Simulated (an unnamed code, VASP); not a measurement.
One calculation of CdO (Monteponite), two programs

```
CELL_PARAMETERS angstrom
0.00000 2.34950 2.34950
2.34950 0.00000 2.34950
2.34950 2.34950 0.00000
ATOMIC_POSITIONS crystal
Cd 0.00000 0.00000 0.00000
O 0.50000 0.50000 0.50000
```

Alike in both runs: task band structure; functional r2SCANh; k mesh 5 × 5 × 5; occupations fermi-dirac, width 0.05 eV; no spin polarisation.

|  | VASP | unnamed code |
| --- | --- | --- |
| version | VASP 6.6.1 | unnamed code |
| potentials or method | VASP PAW PBE potentials, release 64 (Cd, O) | unnamed-code PAW |
| plane-wave cutoff (eV) | 520 | 500 |
| valence electrons in the cell | 18 | 26 |

The unnamed code gave:

- gap on the k mesh at the Fermi level (eV): 0.96
- least direct gap on the mesh (eV): 2.21
- pressure (GPa): -0.7

What did VASP give for the same quantities?

gap on the k mesh at the Fermi level (eV): 0.94; least direct gap on the mesh (eV): 2.17; pressure (GPa): 1.1.

The two sets of potentials don't hold the same shells in valence.

Caveats: the k mesh is coarse (spacing up to 0.46 Å⁻¹), so the values aren't converged, least of all with exact exchange; an unscreened hybrid on a path of extra k points without a Coulomb cutoff has errors near the mesh points, so the bands along the path aren't reliable (VASP); the PAW data sets were made with another functional, which shifts forces and pressure a little (VASP); an odd mesh through Γ misses points on the zone boundary, where band edges often lie (VASP); the k mesh misses the band edges, so the gap on the mesh is wider than the one along the path (unnamed code); the PAW data sets come from PBE, with cores solved anew for the run's functional, which leaves a small shift of forces and pressure (unnamed code); the thresholds are loose for stress (unnamed code).

Cost of the runs:

|  | VASP | unnamed code |
| --- | --- | --- |
| wall time | not given | 53 s |
| run on | 1 core | 2 threads |
| processor | Intel Xeon Platinum 8488C (Sapphire Rapids) | AMD EPYC 9R14 (Zen 4) |
| launch command | `mpirun -np 1 vasp_std > vasp.out` | `dft run input.yaml --threads 2 --pin off --max-ram 5632MiB --backend cpu --events-out ev --progress --plain --runs-dir out` |

Each run was timed once on a shared host, so it is rough. A run may also have computed things that aren't shown. The unnamed code was a development build. These times show the scale of the cost.
